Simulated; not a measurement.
**Ti2Co: a faulty run and its cure**

Intended: Ti2Co, r2SCAN, plane waves and PAW. The input:

```yaml
crystal:
  lattice:
    - [0.0, 1.780680605, 1.780680605]
    - [1.780680605, 0.0, 1.780680605]
    - [1.780680605, 1.780680605, 0.0]
  atoms:
    - { symbol: Ti, position: [0.125, 0.125, 0.125], spin: 0.19 }
    - { symbol: Ti, position: [0.625, 0.125, 0.125], spin: 0.19 }
    - { symbol: Ti, position: [0.125, 0.125, 0.625], spin: 0.19 }
    - { symbol: Ti, position: [0.125, 0.625, 0.125], spin: 0.19 }
    - { symbol: Co, position: [0.5, 0.5, 0.5], spin: 1.58 }
    - { symbol: Co, position: [0.75, 0.75, 0.75], spin: 1.58 }
basis:
  ecutwfc: 500
kpoints:
  mp_grid: { grid: [10, 10, 10] }
hamiltonian:
  xc: r2scan
scf:
  occupations: { method: gaussian, width: 0.1 }
  max_iter: 62
output:
  forces: true
  stress: true
  eigenvalues: true
  populations: true
magnetization:
  spin_polarized: true
```

Command:

```bash
dft run input.yaml --threads 1 --pin off --max-ram 2560MiB --backend cpu --events-out ev --progress --plain --runs-dir out
```

The program printed (HF is the Harris–Foulkes energy, dr2 the density residual in eV):

```text
Space group: Fd-3m (ITA 227), of the structure as read, at distance tolerance 2.2e-5 Å
k-points: 47 of 1000
PAW frozen core: Ti, regenerated for the run's functional (the file was generated under x = pbe(κ = 0.804, μ = 0.2195), c = pbe(β = 0.0667))
PAW frozen core: Co, regenerated for the run's functional (the file was generated under x = pbe(κ = 0.804, μ = 0.2195), c = pbe(β = 0.0667))
Initial density: superposition of atomic densities
Starting moments: Σ|m| = 3.92 μB on 6 of 6 sites
SCF iter   1: HF=-18203.027651 eV  Δρ=8.01e-1 (↑7.22e-1 ↓8.01e-1) dr2=9.70e1  dr2_τ=1.19e1  dr2_m=6.04e0  M=0.732 μB ∫|m|=0.741 μB
spin=Collinear: Kerker preconditioning applied to the charge; magnetization (m = ρ↑ − ρ↓) channel mixes plain (no charge-response kernel on spin).
SCF iter   2: HF=-18821.048955 eV  Δρ=5.64e-1 (↑4.87e-1 ↓5.64e-1) dr2=4.17e1  dr2_τ=8.17e-1  dr2_m=3.42e0  M=0.529 μB ∫|m|=0.531 μB  κ⁻¹=1.0e0(r=1)
SCF iter   3: HF=-19433.367936 eV  Δρ=3.03e-1 (↑2.42e-1 ↓3.03e-1) dr2=9.12e0  dr2_τ=1.59e-1  dr2_m=5.30e-1  M=0.414 μB ∫|m|=0.414 μB  κ⁻¹=1.9e-1(r=2)
SCF iter   4: HF=-19603.650342 eV  Δρ=1.63e-1 (↑1.48e-1 ↓1.63e-1) dr2=3.26e0  dr2_τ=7.29e-2  dr2_m=7.26e-3  M=0.247 μB ∫|m|=0.247 μB  κ⁻¹=1.9e-3(r=3)
   ...
SCF iter  17: HF=-19609.222948 eV  Δρ=2.32e-5 (↑2.28e-5 ↓2.32e-5) dr2=1.09e-7  dr2_τ=2.60e-9  dr2_m=1.23e-10  M=0.000 μB ∫|m|=0.000 μB  κ⁻¹=1.1e-6(r=8)
SCF iter  18: HF=-19609.222948 eV  Δρ=1.05e-5 (↑1.05e-5 ↓1.03e-5) dr2=2.47e-8  dr2_τ=3.02e-10  dr2_m=4.08e-11  M=0.000 μB ∫|m|=0.000 μB  κ⁻¹=2.1e-8(r=8)
SCF iter  19: F=-19609.222948 eV  HF=-19609.222948 eV  Δρ=2.14e-6 (↑2.00e-6 ↓2.14e-6) dr2=6.50e-10  dr2_τ=2.59e-11  dr2_m=9.69e-12  M=-0.000 μB ∫|m|=0.000 μB
SCF 1 converged in 19 iterations: F = -19609.222948 eV  dr2 = 6.50e-10
WARN: the starting moments were not kept: the SCF closed with an absolute magnetisation of 9.1e-7 μB, where they sum to 3.92 μB in size (6 sites). That is at most 0.1 of that sum. Measured as dr2_m measures the in/out step, that magnetisation stands 2.7e-13 eV from none, at or under the dr2_threshold of 1.0e-7 eV: it is no larger than a step whose dr2_m would equal this threshold. The system may hold no moment …
this state was not tested for a lower state beside it, because the mixer in use, unlike msr1, does not test its closes by its own steps (another_mixer; see scf.mixing.algorithm and scf.lower_state_search)
SCF converged after 19 iterations
Magnetization: -0.0000 μB (41.0000 up, 41.0000 down)
Absolute magnetization: 0.0000 μB (∫|ρ↑−ρ↓|, with the PAW one-centre terms)
Per-site moments (μB) at R_I (Å): [(-6.5824e-8, 0.5193), (-6.5824e-8, 0.5193), (-6.5824e-8, 0.5193), (-6.5824e-8, 0.5193), (8.5306e-8, 0.6090), (8.5306e-8, 0.6090)]
Free energy (F): -19609.222948 eV
E sigma→0 (E₀):  -19609.221062 eV
Entropy (-TS):   -0.003774 eV (-0.629 meV/atom)
Fermi energy:    111.971511 eV
--- Forces (eV/Å), atoms counted from 1 ---
  atom   1  Ti    -0.00000000     0.00000000    -0.00000000
  atom   2  Ti    -0.00000000    -0.00000000    -0.00000000
  atom   3  Ti    -0.00000000     0.00000000     0.00000000
  atom   4  Ti    -0.00000000    -0.00000000    -0.00000000
  atom   5  Co     0.00000000     0.00000000    -0.00000000
  atom   6  Co    -0.00000000     0.00000000     0.00000000
--- Stress (GPa, compression-positive) ---
    18544.763806      -0.000000       0.000000
        0.000000   18544.763806       0.000000
       -0.000000      -0.000000   18544.763806
  P = ⅓ Tr σ = 18544.7638 GPa (185447.638 kbar)
```

**Question.** The run finished without an error. What is wrong all the same?

**Answer.** The fault is lattice vectors converted from bohr twice. Every length is 0.529 of its true value, so the cell is crushed to 15 % of its volume. The cure is the vectors in angstrom.

Fix (which also takes the iteration limit of the reference run):

```diff
 crystal:
   lattice:
-    - [0.0, 1.780680605, 1.780680605]
-    - [1.780680605, 0.0, 1.780680605]
-    - [1.780680605, 1.780680605, 0.0]
+    - [0.0, 3.365, 3.365]
+    - [3.365, 0.0, 3.365]
+    - [3.365, 3.365, 0.0]
   atoms:
-    - { symbol: Ti, position: [0.125, 0.125, 0.125], spin: 0.19 }
-    - { symbol: Ti, position: [0.625, 0.125, 0.125], spin: 0.19 }
-    - { symbol: Ti, position: [0.125, 0.125, 0.625], spin: 0.19 }
-    - { symbol: Ti, position: [0.125, 0.625, 0.125], spin: 0.19 }
-    - { symbol: Co, position: [0.5, 0.5, 0.5], spin: 1.58 }
-    - { symbol: Co, position: [0.75, 0.75, 0.75], spin: 1.58 }
+    - { symbol: Ti, position: [0.125, 0.125, 0.125], spin: 0.27 }
+    - { symbol: Ti, position: [0.625, 0.125, 0.125], spin: 0.27 }
+    - { symbol: Ti, position: [0.125, 0.125, 0.625], spin: 0.27 }
+    - { symbol: Ti, position: [0.125, 0.625, 0.125], spin: 0.27 }
+    - { symbol: Co, position: [0.5, 0.5, 0.5], spin: 1.55 }
+    - { symbol: Co, position: [0.75, 0.75, 0.75], spin: 1.55 }
 scf:
-  max_iter: 62
```

Result of the mended run: no gap, site moments (μB) Ti +0.17 (×4), Co +1.44 (×2). The faulty run's energy lay 111 eV per atom higher. The faulty run also carried warnings: seeded moment not kept; stability check not made.

The mended run took 79 s on 1 thread of AMD EPYC 7R43 64-Core Processor (Zen 3), with other jobs on the host, peak memory 0.87 GiB.